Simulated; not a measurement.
Runs of the program on TiBr2. Symmetry: P-3m1, No. 164, trigonal system. Conventional cell: a = 3.629 Å, b = 3.629 Å, c = 6.492 Å, α = 90.00°, β = 90.00°, γ = 120.00°. Around Br (site symmetry 3m) lie 3 Ti at 2.65 Å. Ti (site symmetry -3m) has 6 Br at 2.65 Å as nearest neighbours.

| screening (1/Å) | gap on the mesh (eV) | pressure (GPa) | largest force (eV/Å) |
| --- | --- | --- | --- |
| 0.15 | none | -2.0 | 0.36 |
| 0.4 | none | -2.1 | (a) |
| 0.3 | none | -2.1 | 0.33 |
| 0.1 | none | -2.1 | 0.36 |
| 0.6 | none | -1.9 | 0.27 |
| 0.2 | none | -2.0 | (b) |

Alike in all rows: task single point; level HSE06 form with a typed share of exact exchange; potentials or basis built-in PAW; no spin polarisation; cell as given; k mesh 4 × 4 × 2; cutoff (eV) 420; smearing fermi-dirac 0.05 eV; the mesh is coarse, so values aren't converged.

Question: Estimate the missing entries.

Answer: (a) 0.31; (b) 0.35.

Caveats: all runs use coarse meshes; the cell's inner coordinates are idealised or old, which leaves forces on the atoms; the PAW data sets come from PBE, with cores solved anew for the run's functional, which leaves a small shift of forces and pressure; the thresholds are loose for stress.

A k mesh can miss the band edges, and the runs leave out spin-orbit coupling on Br.

A gap of «none» marks a metal or a gap under the smearing width.

Run times: 6 timed runs behind this (inputs of 3 atoms) took 16 to 19 s of wall time each (median 18 s), on 2 threads of Intel Xeon at 2.7 GHz. Launch command: `dft run input.yaml --threads 2 --pin off --max-ram 5632MiB --backend cpu --events-out ev --progress --plain --runs-dir out`. The hosts were shared with other jobs. The program was a development build.
